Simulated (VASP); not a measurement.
Crystal: VClO.

```
CELL_PARAMETERS angstrom
3.30000 0.00000 0.00000
0.00000 3.78000 0.00000
0.00000 0.00000 7.91000
ATOMIC_POSITIONS crystal
V 0.50000 0.00000 0.88520
V 0.00000 0.50000 0.11480
Cl 0.00000 0.00000 0.67210
Cl 0.50000 0.50000 0.32790
O 0.00000 0.00000 0.04580
O 0.50000 0.50000 0.95420
```

- Program: VASP 6.6.1
- Task: single point
- Functional: PBEsol
- Potentials or basis: VASP PAW PBE potentials, release 64 (V_sv, Cl, O)
- Cutoff: 520 eV
- k mesh: 8 × 7 × 4
- Occupations: fermi-dirac, width 0.05 eV
- Spin: collinear spin, ferromagnetic start
- Starting moments: [2.0, 2.0, 0.0, 0.0, 0.0, 0.0] μB

On this cell: pressure -2.5 GPa; largest force 0.261 eV/Å; net moment 4.00 μB per cell; site moments V +1.87; Cl -0.02; O -0.03 μB; band gap on the k mesh none (metal or under the smearing width).

The same run follows on a disturbed copy (atoms moved at random, drawn with an rms of 0.05 Å):

```
V Cl O
1.0
     3.30000    0.00000    0.00000
     0.00000    3.78000    0.00000
     0.00000    0.00000    7.91000
V Cl O
2 2 2
Direct
  0.50080 0.99325 0.88143
  0.99863 0.50383 0.10683
  0.99283 0.00217 0.66854
  0.49264 0.49501 0.33010
  0.98768 0.99073 0.04936
  0.52994 0.50373 0.95453
```

**Question.** What changes?

**Answer.** The energy (extrapolated to zero smearing) moves by +18.4 meV/atom; pressure -2.5 GPa; largest force 1.088 eV/Å; net moment 4.00 μB per cell; site moments V +1.95, +1.80; Cl -0.02, -0.01; O -0.04 μB; band gap on the k mesh none (metal or under the smearing width).

Forces in eV/Å, atoms in the order of the input:
```
V   -0.225  0.231  0.238
V    0.429 -0.380  0.781
Cl   0.118 -0.009  0.370
Cl   0.156  0.007 -0.763
O    0.401  0.631 -0.201
O   -0.879 -0.481 -0.425
```

Stress tensor (GPa, compression positive):
```
-2.56  0.06  1.88
 0.06 -1.60 -0.16
 1.88 -0.16 -3.43
```

Caveats: the PAW data sets were made with another functional, which shifts forces and pressure a little; semilocal functionals often make such compounds metallic where correlation or magnetic order opens a gap, which also shifts bond lengths.

Time and hardware: of two timed runs behind this (PBEsol single point; inputs of 6 atoms), the shorter took 3.8 min of wall time and the longer 7.3 min, on 2 MPI ranks of Intel Xeon Platinum 8375C (Ice Lake). Launch command: `mpirun -np 2 vasp_std > vasp.out`. The hosts were shared with other jobs, which can slow a run.
